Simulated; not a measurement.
**Two-dimensional strain map in CoSi2**

All numbers below come from DFT PBE, scalar-relativistic, plane waves, PAW. The runs took a 420 eV cutoff, a Γ-centred 16×16×16 mesh and Gaussian smearing (0.15 eV). No spin polarisation. A magnetic state may lie lower. Energies are free energies at this smearing, counted from the undisturbed cell; pressure is positive in compression.

Reference structure (relaxed at this level):

```
CELL_PARAMETERS angstrom
0.00000 2.67994 2.67994
2.67994 0.00000 2.67994
2.67994 2.67994 0.00000
ATOMIC_POSITIONS crystal
Co 0.00000 0.00000 0.00000
Si 0.25000 0.25000 0.25000
Si 0.75000 0.75000 0.75000
```

The cell is strained by p along both x and y and by q along z, fractional coordinates fixed. Points are written (p, q).

p was sampled at -0.050, -0.025, 0.000, 0.025, 0.050 and q at -0.050, -0.025, 0.000, 0.025, 0.050.

**Question.** Where on the computed points is the energy highest, and how high?

**Answer.** At (-0.050, -0.050): 193.1 meV/atom.

**Question.** Away from (0, 0), which computed point is lowest?

**Answer.** (0.000, 0.025): 5.6 meV/atom.

The map, in meV/atom:

```csv
p \ q,-0.050,-0.025,0.000,0.025,0.050
-0.050,193.1,132.6,89.4,61.0,45.5
-0.025,83.2,44.1,20.8,10.8,11.9
0.000,27.3,6.4,0.0,5.6,21.1
0.025,15.9,10.2,18.1,36.9,64.3
0.050,40.8,47.9,67.4,96.5,132.8
```

Time and hardware: 25 of the runs behind this (PBE single point; inputs of 3 atoms) took 5.2 to 21 s of wall time each (median 14 s), on 1 to 2 threads of AMD EPYC 7R43 (Zen 3) or Intel Xeon at 2.5 GHz (Skylake/Cascade Lake). The hosts were shared with other jobs. The program was a development build.
